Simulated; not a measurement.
# ZrO2 (Pca2_1): settings compared, part 2 of 2

### 5 Relaxation of cell and atoms, RPBE+D3(BJ)

The input, input.yaml:

```yaml
crystal:
  lattice:
    - [5.26, 0.0, 0.0]
    - [0.0, 5.068, 0.0]
    - [0.0, 0.0, 5.077]
  atoms:
    - { symbol: Zr, position: [0.53, 0.733, 0.25] }
    - { symbol: Zr, position: [0.47, 0.267, 0.75] }
    - { symbol: Zr, position: [0.03, 0.267, 0.25] }
    - { symbol: Zr, position: [0.97, 0.733, 0.75] }
    - { symbol: O, position: [0.729, 0.463, 0.5] }
    - { symbol: O, position: [0.271, 0.537, 0.0] }
    - { symbol: O, position: [0.229, 0.537, 0.5] }
    - { symbol: O, position: [0.771, 0.463, 0.0] }
    - { symbol: O, position: [0.861, 0.932, 0.394] }
    - { symbol: O, position: [0.139, 0.068, 0.894] }
    - { symbol: O, position: [0.361, 0.068, 0.394] }
    - { symbol: O, position: [0.639, 0.932, 0.894] }
hamiltonian:
  xc: rpbe
  pseudopotentials: { kind: paw }
  dispersion: d3bj
kpoints:
  mp_grid: { grid: [5, 5, 5] }
scf:
  occupations: { method: fermi_dirac, width: 0.05 }
output:
  forces: true
  stress: true
  eigenvalues: true
  write_density: true
  write_potential: true
  elf: true
  volumetric_format: npy
relax:
  f_tol: 0.01
  max_steps: 40
  cell: { stress_tol: 0.05 }
```

Potentials or basis: built-in PAW.

Launch:

```bash
$ dft run input.yaml --threads 4 --pin off --max-ram 11264MiB --backend cpu --events-out ev --progress --plain --runs-dir out
```

Output:

```text
Warning: RAYON_NUM_THREADS=4 ignored (pool sized by the plan → 4); use --threads N
Engine: dft, aarch64-unknown-linux-gnu
Pseudopotentials: kind: paw
Pseudopotential: Zr, paw, valence charge 12, recommended cutoff 420 eV (normal), Zr.paw
Pseudopotential: O, paw, valence charge 6, recommended cutoff 420 eV (normal), O.paw
Functional definition: RPBE
  parameter kappa = 0.804
  parameter beta = 0.06672455060314922
  exchange = rpbe_x(kappa = kappa, mu = beta*pi^2/3)
  correlation = pbe_c(beta = beta)
Crystal: 12 atoms, lattice volume = 135.341 Å³
Basis set: ecut = 420 eV, 2629 PW (Γ), exchange–correlation on 72×72×72 points (8 copies of the dense FFT grid, shifted against one another)
Bands: 60, of which v1, the nominal top of the filled ones, is band 48 counted from 1 (47 counted from 0)
Symmetry: 4 space group operations
Space group: Pca21 (ITA 29), of the structure as read, at distance tolerance 5.1e-5 Å
k-points: 27 of 125 (time reversal used)
Non-local potential: Zr, projectors of the file, l = 0: 3, l = 1: 2, l = 2: 2, l = 3: 2
Non-local potential: O, projectors of the file, l = 0: 2, l = 1: 2, l = 2: 1
[... 184 lines left out ...]
        0.000000      -0.024606       0.000000
        0.000000       0.000000      -0.006955
  P = ⅓ Tr σ = -0.0105 GPa (-0.105 kbar)
--- Band table (eV; the first three rows and the last of 27) ---
  k-point 0: bands = ["-34.3707", "-34.2772", "-34.2718", "-34.2613", "-13.2550", "-13.2276", "-13.0900", "-12.6152", "-12.5204", "-12.5180", "-12.4758", "-12.4653", "-12.4087", "-12.2637", "-12.2414", "-12.1824", "-5.1908", "-4.1859", "-3.7237", "-3.3612", "-3.1291", "-3.0280", "-2.5880", "-2.3606", "7.6068", "7.8388", "8.1005", "8.5182", "8.5683", "8.8939", "9.1995", "9.7968", "9.9650", "10.1842", "10.2799", "10.5219", "10.8217", "10.9021", "10.9818", "11.2685", "11.4959", "11.7491", "11.9419", "12.5194", "12.5339", "12.6859", "12.7075", "12.8839", "17.7333", "17.9973", "18.0136", "18.0536", "18.5720", "18.6748", "19.0592", "19.2227", "19.3047", "19.8366", "19.9308", "20.3658"]
  k-point 1: bands = ["-34.3603", "-34.2766", "-34.2723", "-34.2718", "-13.2028", "-13.1733", "-13.0422", "-12.6777", "-12.5718", "-12.5458", "-12.4773", "-12.4589", "-12.3776", "-12.2847", "-12.2678", "-12.2602", "-4.9805", "-4.1287", "-3.7665", "-3.4693", "-3.0376", "-3.0007", "-2.6150", "-2.4273", "7.7295", "7.7739", "8.3855", "8.6459", "8.8232", "8.8806", "9.3433", "9.6078", "9.7816", "10.0526", "10.0922", "10.3301", "10.7051", "11.1453", "11.1776", "11.2839", "11.3808", "11.9383", "12.0020", "12.0786", "12.1871", "12.4553", "12.6414", "12.6593", "17.8651", "17.8859", "18.2987", "18.4666", "18.5059", "18.6868", "18.8844", "19.1204", "19.2670", "19.8100", "20.0812", "20.1923"]
  k-point 2: bands = ["-34.3330", "-34.2992", "-34.2751", "-34.2734", "-13.0604", "-13.0380", "-12.9544", "-12.8657", "-12.6589", "-12.5450", "-12.5054", "-12.4799", "-12.3644", "-12.3494", "-12.3337", "-12.3065", "-4.4609", "-3.9966", "-3.8763", "-3.8636", "-2.8566", "-2.8348", "-2.7028", "-2.6070", "7.7959", "7.9432", "8.7423", "8.9007", "9.2070", "9.2188", "9.2294", "9.6448", "9.6888", "9.8385", "10.0879", "10.3642", "10.4171", "10.4266", "10.9228", "11.0675", "11.3449", "11.4311", "11.8103", "12.0020", "12.3650", "12.3695", "12.5253", "12.5729", "17.8239", "17.9561", "18.1828", "18.3232", "18.9072", "19.0347", "19.0611", "19.1057", "19.5443", "19.7387", "19.8910", "20.1018"]
  k-point 26: bands = ["-34.3069", "-34.2971", "-34.2893", "-34.2864", "-13.2036", "-13.1852", "-13.1544", "-13.1144", "-12.4456", "-12.4077", "-12.3776", "-12.3574", "-12.3357", "-12.3141", "-12.2787", "-12.2661", "-4.1300", "-4.0351", "-3.9280", "-3.8841", "-2.8478", "-2.7970", "-2.7446", "-2.6986", "8.1392", "8.4222", "8.4941", "8.5722", "8.6981", "8.7993", "9.0694", "9.3502", "9.6657", "9.9802", "10.2112", "10.3555", "10.6838", "10.8986", "10.9816", "11.1737", "11.4062", "11.4894", "11.6194", "11.7686", "12.2191", "12.2827", "12.4337", "12.4710", "17.7578", "17.9162", "18.1008", "18.2875", "18.3923", "18.5614", "18.7496", "18.9629", "19.4179", "19.7371", "19.9523", "20.1670"]
--- Relaxed structure (9 steps of the walk, 9 accepted, 2 SCFs on fresh bases) ---
  F+E_penalty+E_count = -21352.26644302 eV   max|allowed force component| = 6.354e-3 eV/Å   (the final SCF, on the basis selected at the relaxed cell)
  cell:  # Å, volume = 122.8211 Å³
    - [5.198379463953967, 0.0, 0.0]
    - [0.0, 4.9381852674712, 0.0]
    - [0.0, 0.0, 4.784511498158866]
  atoms:
    - { symbol: Zr, position: [0.5319561764137701, 0.7308959327695559, 0.2812836208557224] }
    - { symbol: Zr, position: [0.46804382358623, 0.2691040672304441, 0.7812836208557223] }
    - { symbol: Zr, position: [0.03195617641377007, 0.2691040672304441, 0.2812836208557224] }
    - { symbol: Zr, position: [0.9680438235862301, 0.7308959327695559, 0.7812836208557223] }
    - { symbol: O, position: [0.7486636149027456, 0.44796080017100276, 0.5322076520713575] }
    - { symbol: O, position: [0.2513363850972544, 0.5520391998289973, 0.032207652071357375] }
    - { symbol: O, position: [0.24866361490274566, 0.5520391998289973, 0.5322076520713575] }
    - { symbol: O, position: [0.7513363850972544, 0.44796080017100276, 0.032207652071357375] }
    - { symbol: O, position: [0.9018303942903445, 0.89010965336089, 0.3305087270729204] }
    - { symbol: O, position: [0.09816960570965559, 0.1098903466391097, 0.8305087270729204] }
    - { symbol: O, position: [0.4018303942903444, 0.1098903466391097, 0.3305087270729204] }
    - { symbol: O, position: [0.5981696057096556, 0.89010965336089, 0.8305087270729204] }
```

rho_z.tsv:

```text
# z_ang	rho[e/angstrom^3]
# format = dft-planar-average/11
# lattice	5.198379464	0.000000000	0.000000000
# lattice	0.000000000	4.938185267	0.000000000
# lattice	0.000000000	0.000000000	4.784511498
# sites	12
# site	40	2.765310063	3.609299527	1.345804718
# site	40	2.433069401	1.328885740	3.738060467
# site	40	0.166120331	1.328885740	1.345804718
# site	40	5.032259133	3.609299527	3.738060467
# site	8	3.891837561	2.212113424	2.546353631
# site	8	1.306541903	2.726071844	0.154097882
# site	8	1.292647829	2.726071844	2.546353631
# site	8	3.905731635	2.212113424	0.154097882
# site	8	4.688056602	4.395526377	1.581322805
# site	8	0.510322862	0.542658891	3.973578554
# site	8	2.088866870	0.542658891	1.581322805
# site	8	3.109512594	4.395526377	3.973578554
0.000000	6.617045e-1
0.149516	6.643232e-1
0.299032	6.243096e-1
0.448548	5.541140e-1
0.598064	5.066357e-1
0.747580	5.396432e-1
[... 24 lines left out ...]
4.485480	6.726294e-1
4.634996	6.423805e-1
```

v_z.tsv:

```text
# z_ang	v_es[eV]	v_tot[eV]
# format = dft-planar-average/11
# xc	rpbe
# density_cutoff_ev	1680
# datasets	Zr=:simpson_from_first_knot:soft:shift=354781	O=:simpson_from_first_knot:soft:shift=155083
# lattice	5.198379464	0.000000000	0.000000000
# lattice	0.000000000	4.938185267	0.000000000
# lattice	0.000000000	0.000000000	4.784511498
# sites	12
# site	40	2.765310063	3.609299527	1.345804718
# site	40	2.433069401	1.328885740	3.738060467
# site	40	0.166120331	1.328885740	1.345804718
# site	40	5.032259133	3.609299527	3.738060467
# site	8	3.891837561	2.212113424	2.546353631
# site	8	1.306541903	2.726071844	0.154097882
# site	8	1.292647829	2.726071844	2.546353631
# site	8	3.905731635	2.212113424	0.154097882
# site	8	4.688056602	4.395526377	1.581322805
# site	8	0.510322862	0.542658891	3.973578554
# site	8	2.088866870	0.542658891	1.581322805
# site	8	3.109512594	4.395526377	3.973578554
0.000000	9.643395e0	-1.303395e0
0.149516	9.634513e0	-9.135341e-1
0.299032	9.674676e0	-7.048945e-1
0.448548	9.650276e0	-7.452847e-1
0.598064	9.186379e0	-1.508078e0
0.747580	8.195873e0	-2.965867e0
[... 24 lines left out ...]
4.485480	7.706920e0	-4.570191e0
4.634996	9.255528e0	-2.302549e0
```

Run time: 70 s. Hardware: 4 threads of Arm Neoverse V2, shared host; peak memory 0.57 GiB.

What came out:

```
Free energy                            : -21352.2664 eV
Relaxed volume                         : 10.24 Å³/atom
Relaxed cell                           : a = 5.198 Å, b = 4.938 Å, c = 4.785 Å, α = 90.00°, β = 90.00°, γ = 90.00°
Space group after relaxing (to 0.05 Å) : Pca2_1 (No. 29)
Energy gained by relaxing              : 46.7 meV/atom
Ionic steps                            : 11
Pressure after relaxing                : 0.0 GPa
Largest force after relaxing           : 0.006 eV/Å
Band gap on the k mesh                 : 3.85 eV, direct
```

Forces in eV/Å, atoms in the order of the input:
```
Zr  -0.003 -0.001 -0.001
Zr   0.003  0.001 -0.001
Zr  -0.003  0.001 -0.001
Zr   0.003 -0.001 -0.001
O    0.001  0.004  0.002
O   -0.001 -0.004  0.002
O    0.001 -0.004  0.002
O   -0.001  0.004  0.002
O    0.000 -0.006 -0.001
O    0.000  0.006 -0.001
O    0.000  0.006 -0.001
O    0.000 -0.006 -0.001
```

The path:
| step | energy change (eV) | largest force (eV/Å) | volume (Å³) |
| --- | --- | --- | --- |
| 1 | 0.0000 | 0.2261 | 135.34 |
| 2 | -0.3532 | 0.3075 | 126.68 |
| 3 | -0.3955 | 0.2432 | 127.65 |
| 4 | -0.4876 | 0.7886 | 126.98 |
| 5 | -0.5508 | 0.1892 | 125.54 |
| 6 | -0.5845 | 0.0579 | 123.57 |
| 7 | -0.5865 | 0.0140 | 123.40 |
| 8 | -0.5867 | 0.0064 | 123.37 |
| 9 | -0.5595 | 0.0073 | 123.37 |
| 10 | -0.5628 | 0.0064 | 122.82 |
| 11 | -0.5603 | 0.0064 | 122.82 |

Final structure:
```
Zr O
1.0
     5.19838    0.00000    0.00000
     0.00000    4.93819    0.00000
     0.00000    0.00000    4.78451
Zr O
4 8
Direct
  0.53196 0.73090 0.28128
  0.46804 0.26910 0.78128
  0.03196 0.26910 0.28128
  0.96804 0.73090 0.78128
  0.74866 0.44796 0.53221
  0.25134 0.55204 0.03221
  0.24866 0.55204 0.53221
  0.75134 0.44796 0.03221
  0.90183 0.89011 0.33051
  0.09817 0.10989 0.83051
  0.40183 0.10989 0.33051
  0.59817 0.89011 0.83051
```

Levels at points of the mesh, in eV from the valence-band top:
```csv
k point,band 45,band 46,band 47,band 48,band 49,band 50,band 51,band 52
"(0.00, 0.00, 0.00)",-0.58,-0.43,-0.40,-0.23,4.62,4.89,4.90,4.94
```

Caveat: odd divisions of the mesh miss points on the zone boundary, where band edges often lie, so the gap on the mesh can be too wide; the plane-wave basis is chosen anew once the cell has moved, so the energies of steps on either side of that aren't comparable; the pressure holds a Pulay correction of +0.7 GPa for the finite cutoff; the PAW data sets come from PBE, with cores solved anew for the run's functional, which leaves a small shift of forces and pressure.

### 6 The runs side by side

| task | level | cell | k mesh | smearing | target pressure (GPa) | gap on the mesh (eV) | pressure (GPa) | relaxed volume (Å³/atom) | largest force (eV/Å) |
| --- | --- | --- | --- | --- | --- | --- | --- | --- | --- |
| single point | PBE | as given | 5 × 5 × 5 | gaussian 0.011 eV | - | 3.89 | 6.2 | - | 0.24 |
| relaxation of cell and atoms | PBE+D4 | relaxed | 5 × 5 × 5 | fermi-dirac 0.05 eV | - | 3.90 | 0.0 | 11.40 | - |
| relaxation of cell and atoms | PBE | relaxed to 20 GPa | 4 × 4 × 4 | fermi-dirac 0.05 eV | 20 | 4.05 | 20.0 | - | - |
| relaxation of cell and atoms | RPBE+D3(BJ) | relaxed | 5 × 5 × 5 | fermi-dirac 0.05 eV | - | 3.85 | 0.0 | 10.24 | 0.01 |

Alike in all rows: potentials or basis built-in PAW; no spin polarisation; cutoff (eV) 420.

Caveats: odd divisions of the mesh miss points on the zone boundary, where band edges often lie, so the gap on the mesh can be too wide (some runs); the plane-wave basis is chosen anew once the cell has moved, so the energies of steps on either side of that aren't comparable (some runs); the PAW data sets come from PBE, with cores solved anew for the run's functional, which leaves a small shift of forces and pressure (some runs).

Total energies depend on the potentials used, so only differences within one code and one set of settings carry meaning.
